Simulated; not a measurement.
## Stress against strain in TiSb

```
CELL_PARAMETERS angstrom
4.10330 0.00000 0.00000
-2.05165 3.55356 0.00000
0.00000 0.00000 6.28360
ATOMIC_POSITIONS crystal
Ti 0.00000 0.00000 0.00000
Ti 0.00000 0.00000 0.50000
Sb 0.33333 0.66667 0.25000
Sb 0.66667 0.33333 0.75000
```

Atom numbers follow the list: Ti1, Ti2, Sb3, Sb4.

The conventional cell has a = 4.103 Å, b = 4.103 Å, c = 6.284 Å, α = 90.00°, β = 90.00°, γ = 120.00°. Around Ti (atom 1) lie 6 Sb at 2.84 Å and 2 Ti at 3.14 Å. Sb (atom 3) is surrounded by 6 Ti at 2.84 Å.

The geometry is COD entry 1531830, unchecked; take it as a test cell.

Spin–orbit coupling is left out, though it moves levels of the heavy atoms by tenths of an eV or more.

Method: DFT, LDA, all-electron LAPW, scalar-relativistic.

Settings: a Γ-centred 12×12×7 k mesh, Fermi–Dirac smearing of 0.03 eV, basis error target 1 meV/atom, no spin polarisation.

The strain is applied along the Cartesian axes of the cell as listed (γ is the engineering shear, twice εxy = εyz = εzx). Fractional coordinates are held (clamped ions).

σ is the change of stress from the unstrained cell, whose pressure is -8.49 GPa (positive in compression); in σ tension is positive, so slopes are stress–strain coefficients at that pressure. In a metal the k mesh adds noise.

Only quantities that a quadratic follows smoothly over the whole series are listed; rougher ones are left out.

```csv
γ,σxy (GPa),σyz (GPa)
-0.0200,-0.96,-1.59
-0.0100,-0.47,-0.79
0.0000,0.00,0.00
0.0200,0.88,1.51
```

(1) Fit the series and read off the stiffness at zero strain.

(2) One run, at γ = 0.0100, is withheld. Predict its row.

Answers

(1) Least-squares fits y = p0 + p1 x + p2 x² to the rows give σxy (GPa): p1 = 46, p2 = -100; σyz (GPa): p1 = 77.5, p2 = -95.

(2) The fits give 0.45, 0.76; the run gave 0.45, 0.76.

Time and hardware: 5 timed runs behind this (inputs of 4 atoms) took 2.6 to 8.6 min of wall time each (median 8.2 min), on one thread of Arm Neoverse V1. Launch command: `dft run input.yaml --threads 1 --pin off --max-ram 4096MiB --backend cpu --events-out ev --progress --plain --runs-dir out`. The hosts were shared with other jobs. The program was a development build.
